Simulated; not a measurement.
**NaZnP: where the heat goes in a short trajectory**

Method: DFT PBE, scalar-relativistic, plane waves, PAW. The runs took a 420 eV cutoff, a shifted (0.5, 0.5, 0.5 steps) 2×2×2 mesh and Fermi–Dirac smearing (0.02 eV). The mesh is coarse. No spin polarisation.

18 atoms start on the lattice sites below (V = 332.9 Å³, 1.00 times the source cell's; static pressure 1.83 GPa, largest force component 0.14 eV/Å) with velocities drawn for 200 K; Langevin thermostat aiming at the same temperature, fixed cell, 49 steps of 3 fs.

```xyz
18
Lattice="-4.0288 4.0288 0.0000 0.0000 0.0000 -6.8370 -4.0288 -8.0576 0.0000" Properties=species:S:1:pos:R:3 pbc="T T T"
Na   -4.0288   -2.0144   -2.4326
Na   -4.0288    2.0144   -2.4326
Na   -4.0288   -6.0432   -2.4326
Na   -2.0144   -4.0288   -4.4044
Na   -2.0144    0.0000   -4.4044
Na   -6.0432   -4.0288   -4.4044
Zn   -4.0288   -4.0288    0.0000
Zn   -4.0288    0.0000    0.0000
Zn    0.0000    0.0000    0.0000
Zn   -2.0144   -2.0144    0.0000
Zn   -2.0144    2.0144    0.0000
Zn   -6.0432   -2.0144    0.0000
P    -2.0144   -4.0288   -1.4515
P    -2.0144    0.0000   -1.4515
P    -6.0432   -4.0288   -1.4515
P    -4.0288   -2.0144   -5.3855
P    -4.0288    2.0144   -5.3855
P    -4.0288   -6.0432   -5.3855
```

| t (fs) | T (K) | kinetic energy (meV/atom) | potential energy over the first frame (meV/atom) | P with the kinetic part (GPa) |
| --- | --- | --- | --- | --- |
| 0.0 | 189 | 24.4 | 0.0 | 1.97 |
| 9.0 | 161 | 20.8 | 2.5 | 1.89 |
| 18.0 | 114 | 14.7 | 8.0 | 1.88 |
| 27.0 | 76 | 9.8 | 12.9 | 1.85 |
| 36.0 | 75 | 9.8 | 16.0 | 1.86 |
| 45.0 | 79 | 10.2 | 17.5 | 1.89 |
| 54.0 | 86 | 11.2 | 17.9 | 1.95 |
| 63.0 | 116 | 15.1 | 17.6 | 2.05 |
| 72.0 | 128 | 16.5 | 18.5 | 2.19 |
| 81.0 | 114 | 14.7 | 20.6 | 2.40 |
| 90.0 | 104 | 13.5 | 22.2 | 2.57 |
| 99.0 | 98 | 12.6 | 20.9 | 2.51 |
| 108.0 | 116 | 15.0 | 17.3 | 2.26 |
| 117.0 | 183 | 23.7 | 14.2 | 2.00 |
| 126.0 | 219 | 28.3 | 14.4 | 1.74 |
| 135.0 | 186 | 24.1 | 18.0 | 1.56 |
| 144.0 | 148 | 19.2 | 21.8 | 1.53 |

T counts 3N degrees of freedom. Means over every step of the second half, not only the rows shown: T = 147 K, kinetic energy 19.0 meV/atom, potential energy 18.7 meV/atom, P = 2.08 GPa.

Does the potential energy follow equipartition for harmonic vibrations?

In a harmonic crystal each vibration holds as much potential as kinetic energy on average; T is counted on all 3N degrees of freedom here, and the thermostat also drives the centre of mass, which has no potential energy, so the share is (N − 1)/N of the kinetic energy, 18.0 meV/atom. The run has 18.7, a ratio of 1.04. That is near one, as for a crystal vibrating about its sites. So short a run gives a rough mean. T is still well under the temperature that the thermostat aims for.

Split the rise of pressure into the kinetic part and the rest. Can a thermal Grüneisen parameter be estimated?

The program counts the kinetic part as N k_B T/V = 0.11 GPa. The pressure lies 0.25 GPa over the static one in all, so the forces add 0.14 GPa. For a harmonic mode with ω ∝ V^(−γ) and an amplitude that scales with the cell, the forces add (2γ − 2/3)U/V, which needs no equipartition; when U equals the kinetic energy K, this and the kinetic part 2K/(3V) sum to the Mie–Grüneisen γE_th/V. With U = N × 18.7 meV, γ = 1/3 + V ΔP_forces/(2U) = 0.76, for harmonic vibrations a mean over the modes weighted by their potential energy, for uniform scaling of the cell (in a layered or otherwise anisotropic crystal this differs from γ under hydrostatic pressure). Most solids fall between 1 and 3, and tetrahedral, framework and layered ones often lower; anharmonic motion and pressure swings in a cell of 18 atoms make this value uncertain by tenths or more. The mean pressure differs by 0.7 GPa between the two halves of this window, worth 2.1 in γ, so slow motion isn't averaged out and the value is a rough guess.

Wall times with 18 atoms in the input: PBE single point, 2.6 s; PBE dynamics run, 90 s. They ran on 4 threads (processor not recorded). Launch command: `dft run input.yaml --threads 4 --pin off --max-ram 5120MiB --backend cpu --events-out ev --progress --plain --runs-dir out`. Each time covers all that its run computed. The program was a development build.
